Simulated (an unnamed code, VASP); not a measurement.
## CuO: VASP beside the unnamed code

INCAR

```
SYSTEM = CuO
PREC = Accurate ; ENCUT = 520
EDIFF = 1E-7 ; ISMEAR = 0
SIGMA = 0.05 ; LREAL = .FALSE.
LASPH = .TRUE. ; NELM = 150
ALGO = Normal ; ISIF = 2
LWAVE = .FALSE. ; LCHARG = .FALSE.
LMAXMIX = 4 ; LDAU = .TRUE.
LDAUTYPE = 2 ; LDAUL = 2 -1
LDAUU = 5 0 ; LDAUJ = 0 0
LDAUPRINT = 1 ; GGA = CA
NBANDS = 25
```

Contents of KPOINTS:

```
Automatic mesh
0
G
  7 7 4
  0 0 0
```

The input POSCAR:

```
CuO
1.0
    2.3446497600     -1.7133998200      0.0000000000
    2.3446497600      1.7133998200      0.0000000000
   -0.8605499100      0.0000000000      5.0594394800
Cu O
2 2
Direct
    0.0032000000      0.4968000000      0.0000000000
    0.4968000000      0.0032000000      0.5000000000
    0.5714000000      0.4056000000      0.2537000000
    0.4056000000      0.5714000000      0.7537000000
```

Input for the unnamed code:

```yaml
crystal:
  lattice:
    - [2.34464976, -1.71339982, 0.0]
    - [2.34464976, 1.71339982, 0.0]
    - [-0.86054991, 0.0, 5.05943948]
  atoms:
    - { symbol: Cu, position: [0.0032, 0.4968, 0.0] }
    - { symbol: Cu, position: [0.4968, 0.0032, 0.5] }
    - { symbol: O, position: [0.5714, 0.4056, 0.2537] }
    - { symbol: O, position: [0.4056, 0.5714, 0.7537] }
basis:
  ecutwfc: 420
  ecutrho_ratio: 4
kpoints:
  mp_grid: { grid: [7, 7, 4] }
hamiltonian:
  xc: lda
  hubbard:
    sites: [{ site: 0, l: d, u_eff: 5.0 }, { site: 1, l: d, u_eff: 5.0 }]
scf:
  occupations: { method: gaussian, width: 0.05 }
  lower_state_search: "off"
  max_iter: 150
output:
  forces: true
  stress: true
  eigenvalues: true
  populations: true
  hubbard: { sites: [{ site: 0, l: d }, { site: 1, l: d }] }
```

Alike in both runs: task single point; functional LDA; k mesh 7 × 7 × 4; occupations gaussian, width 0.05 eV; no spin polarisation; Hubbard terms Cu d U = 5.0 eV.

```csv
,VASP,unnamed code
version,VASP 6.6.1,unnamed code
potentials or method,"VASP PAW LDA potentials, release 64 (Cu, O)","scalar-relativistic, plane waves, PAW"
plane-wave cutoff (eV),520,420
valence electrons in the cell,34,50
```

VASP gave:

| Property | Result |
| --- | --- |
| gap on the k mesh at the Fermi level (eV) | none |
| pressure (GPa) | -12.6 |
| largest component of the traceless stress (GPa) | 3.48 |
| rms of the force components (eV/Å) | 0.389 |

Question: Which values does the unnamed code return?

Answer: gap on the k mesh at the Fermi level (eV): none; pressure (GPa): -7.0; largest component of the traceless stress (GPa): 2.54; rms of the force components (eV/Å): 0.440.

The programs project onto different local orbitals, so the same U acts differently. Atom by atom the forces differ by 0.068 eV/Å (rms over components). A gap of «none» marks a metal or a gap that the smearing closes. The two sets of potentials don't hold the same shells in valence. The unnamed code warned: «filled_band_counts_differ_across_k_points».

Caveats: the run has no spin polarisation; U without spin polarisation on a metal has little footing.

Time and hardware:

- unnamed code: 5.4 s of wall time on 2 threads of an Arm Neoverse V2, started by `dft run input.yaml --threads 2 --pin off --max-ram 3072MiB --backend cpu --events-out ev --progress --plain --runs-dir out`.

Each time is that of a single run on a host shared with other jobs, which can slow it. A time includes anything else that the run computed. The unnamed code was a development build.
